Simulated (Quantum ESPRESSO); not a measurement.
**TiMo in Quantum ESPRESSO: convergence with density cutoff**

The system is TiMo.

```
Mo Ti
1.0
     1.59357   -2.36042    0.00000
     1.59357    2.36042    0.00000
     0.00000    0.00000    4.25072
Mo Ti
1 1
Direct
  0.00000 0.00000 0.00000
  0.50000 0.50000 0.50000
```

The cell comes from a database or a generator and needn't be the stable form of this composition.

| Quantity | Value |
| --- | --- |
| Program | Quantum ESPRESSO 7.5 |
| Task | single point |
| Functional | PBE |
| Potentials or basis | SSSP 1.3 efficiency PBE |
| Cutoff | 816 eV |
| Density cutoff | 3265 eV |
| k mesh | 10 × 10 × 6 |
| Occupations | cold, width 0.05 eV |
| Spin | no spin polarisation |

These are the settings of the first run; the series varies density cutoff, with any setting tied to it.

Hardware: 1 thread of Arm Neoverse V1, with other jobs on the host.

```tsv
density cutoff	energy less the tightest run, at zero smearing (meV/atom)	SCF cycles	CPU time (s)	peak memory (GiB)
240 Ry	0.07	18	100	0.14
300 Ry	0.04	18	110	0.16
360 Ry	0.00	18	110	0.18
420 Ry	0.01	18	110	0.2
480 Ry	0.00	18	110	0.22
600 Ry	0.00	18	110	0.28
720 Ry	-0.01	18	110	0.34
960 Ry	0.00	18	120	0.47
```

Against the tightest run, the energy stays within 1 meV/atom from 240 Ry on. The tightest run that finished is the yardstick and may itself not be fully converged.
